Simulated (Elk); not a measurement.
## PrMg: density and ELF between two neighbours

```xyz
2
Lattice="3.9185 0.0000 0.0000 0.0000 3.9185 0.0000 0.0000 0.0000 3.9185" Properties=species:S:1:pos:R:3 pbc="T T T"
Pr    1.9592    1.9592    1.9592
Mg    0.0000    0.0000    0.0000
```

Atom numbers follow the list: Pr1, Mg2.

Structure from Materials Project entry mp-1548 (possibly hypothetical), not relaxed further.

Where the f shell is localised, expect the real compound to differ from this run without U.

Runs of this kind can end on a higher state of the open shell or of the magnetic order, so this needn't be the ground state of the method.

Spin–orbit coupling is left out, though it moves levels of the heavy atoms by tenths of an eV or more.

Theory: DFT, PBE, all-electron APW+lo, Dirac cores, scalar-relativistic bands in Elk 11.2.3 with local patches.

The runs use a Γ-centred 7×7×7 k mesh, Fermi–Dirac smearing of 0.0816 eV, R·Kmax = 8 on the mean sphere radius, lmax = 10, spin-polarised from start moments Pr1 up, ending with a cell moment of 2.81 μB; Elk's stock basis has no local orbital for empty d or f shells, so empty levels can lie too high; no run of a second program bears this one out, and levels, gaps and moments can depend on Elk's basis and start.

The line runs from the nucleus of Pr1 to its nearest neighbour, Mg2 or a periodic image of it, 3.393 Å away.

Sphere radii: Pr 2.80, Mg 2.20 bohr.

The ELF can kink where the line crosses a sphere's surface.

Q: What are the place and value of the density minimum between the two nuclei?

A: 0.098 e/Å³, about 1.90 Å from Pr1, where the ELF is 0.31.

The profile (rows next to the minimum left out):

```json
{"x (Å)": "0.115", "density (e/Å³)": "1010", "ELF": "0.73", "spin density (μB/Å³)": "4.84"}
{"x (Å)": "0.345", "density (e/Å³)": "49", "ELF": "0.82", "spin density (μB/Å³)": "5.45"}
{"x (Å)": "0.575", "density (e/Å³)": "6.17", "ELF": "0.39", "spin density (μB/Å³)": "1.37"}
{"x (Å)": "0.805", "density (e/Å³)": "2.06", "ELF": "0.76", "spin density (μB/Å³)": "0.364"}
{"x (Å)": "1.035", "density (e/Å³)": "0.762", "ELF": "0.73", "spin density (μB/Å³)": "0.11"}
{"x (Å)": "1.265", "density (e/Å³)": "0.285", "ELF": "0.35", "spin density (μB/Å³)": "0.0394"}
{"x (Å)": "2.416", "density (e/Å³)": "0.132", "ELF": "0.05", "spin density (μB/Å³)": "0.0027"}
{"x (Å)": "2.646", "density (e/Å³)": "0.372", "ELF": "0.12", "spin density (μB/Å³)": "0.000875"}
{"x (Å)": "2.876", "density (e/Å³)": "2.57", "ELF": "0.73", "spin density (μB/Å³)": "5.37e-06"}
{"x (Å)": "3.106", "density (e/Å³)": "19.9", "ELF": "0.85", "spin density (μB/Å³)": "0.00671"}
```

Run time: the Elk run behind this (2 atoms in its input) needed 2.1 min of wall time on one thread (processor not recorded).
